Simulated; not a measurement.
**CuPd: squeezing one contact**

An exercise on one series of results from a longer session: the logs are not shown, and one member is left open.

Program: an electronic-structure code. Level of theory: DFT PBE, with the methods named in each step. These are calculated values, not measurements.

1 further run of the same task is left out (it didn't finish). Runs told in other sessions of the task aren't counted.

### The system as given

Symmetry: Pm-3m, No. 221, cubic system. The conventional cell has a = 2.980 Å, b = 2.980 Å, c = 2.980 Å, α = 90.00°, β = 90.00°, γ = 90.00°. Cu (site symmetry m-3m) is surrounded by 8 Pd at 2.58 Å. Pd (site symmetry m-3m) is surrounded by 8 Cu at 2.58 Å.

Coordinates:

```cif
data_structure
_symmetry_space_group_name_H-M 'Pm-3m'
_symmetry_Int_Tables_number 221
_cell_length_a 2.9804
_cell_length_b 2.9804
_cell_length_c 2.9804
_cell_angle_alpha 90.000
_cell_angle_beta 90.000
_cell_angle_gamma 90.000
_cell_volume 26.47
loop_
_atom_site_label
_atom_site_type_symbol
_atom_site_symmetry_multiplicity
_atom_site_Wyckoff_symbol
_atom_site_fract_x
_atom_site_fract_y
_atom_site_fract_z
_atom_site_occupancy
Cu1 Cu 1 a 0.00000 0.00000 0.00000 1
Pd1 Pd 1 b 0.50000 0.50000 0.50000 1
```

The file gives the conventional cell by its symmetry; the runs use the cell typed in the input.

Atoms are numbered in the order of the input: Cu1, Pd2.

Set-up of the first run:

Input file input.yaml:

```yaml
crystal:
  lattice:
    - [2.98041717, 0.0, 0.0]
    - [0.0, 2.98041717, 0.0]
    - [0.0, 0.0, 2.98041717]
  atoms:
    - { symbol: Cu, position: [0.0, 0.0, 0.0] }
    - { symbol: Pd, position: [0.5, 0.5, 0.5] }
kpoints:
  mp_grid: { grid: [10, 10, 10] }
scf:
  occupations: { method: fermi_dirac, width: 0.05 }
hamiltonian:
  xc: pbe
  pseudopotentials: { kind: all_electron, lapw: { basis_error: 0.001 } }
output:
  forces: true
  stress: true
  eigenvalues: true
  populations: true
```

Command:

```bash
$ dft run input.yaml --threads 1 --pin off --max-ram 2048MiB --backend cpu --events-out ev --progress --plain --runs-dir out
```

Among the steps run: The bond as given, LAPW; Shortest bond scaled by 1, crystal datasets; Shortest bond scaled by 0.88, LAPW; Shortest bond scaled by 0.82, LAPW; Shortest bond scaled by 0.7, LAPW; Shortest bond scaled by 0.64, LAPW; Shortest bond scaled by 0.64, norm-conserving.

One of the session's tables, all rows but one given; the rest of the session is left out.

| method | length (Å) | force along the bond (eV/Å) | pressure (GPa) | largest force (eV/Å) |
| --- | --- | --- | --- | --- |
| LAPW | 1.652 | 35.970 | 130.48 | 35.970 |
| LAPW | 1.807 | 19.256 | 77.13 | 19.256 |
| LAPW | 2.117 | 5.531 | 25.25 | 5.532 |
| LAPW | 2.271 | 2.815 | 13.65 | 2.815 |
| LAPW | 2.581 | 0.000 | 5.72 | 0.000 |
| PAW | 1.652 | 34.768 | 126.38 | 34.768 |
| PAW | 1.807 | 19.079 | 76.46 | 19.079 |
| PAW | 2.117 | 5.524 | 25.25 | 5.524 |
| PAW | 2.271 | ? | ? | ? |
| PAW | 2.581 | 0.000 | 5.78 | 0.000 |
| PAW (cutoff 600 eV) | 1.652 | 34.691 | 126.09 | 34.691 |
| crystal datasets | 2.581 | 0.000 | 5.72 | 0.000 |
| norm-conserving | 1.652 | 35.977 | 130.40 | 35.977 |

**Question.** Estimate the row for PAW, 2.271.

**Answer.** force along the bond (eV/Å): 2.808; pressure (GPa): 13.67; largest force (eV/Å): 2.808. In the column «force along the bond (eV/Å)» it lies between crystal datasets, 2.581 (0.000) and LAPW, 2.271 (2.815).

Caveats from the session: Rows by PAW come from runs of the same series that aren't printed here. Warnings in the runs' records: gradients without spin orbit, crystal datasets made.

Cost: 13 timed runs behind this (inputs of 2 atoms) took 2.7 s to 4.3 min of wall time each (median 11 s), on one thread of Arm Neoverse V1. The hosts were shared with other jobs. The program was a development build.
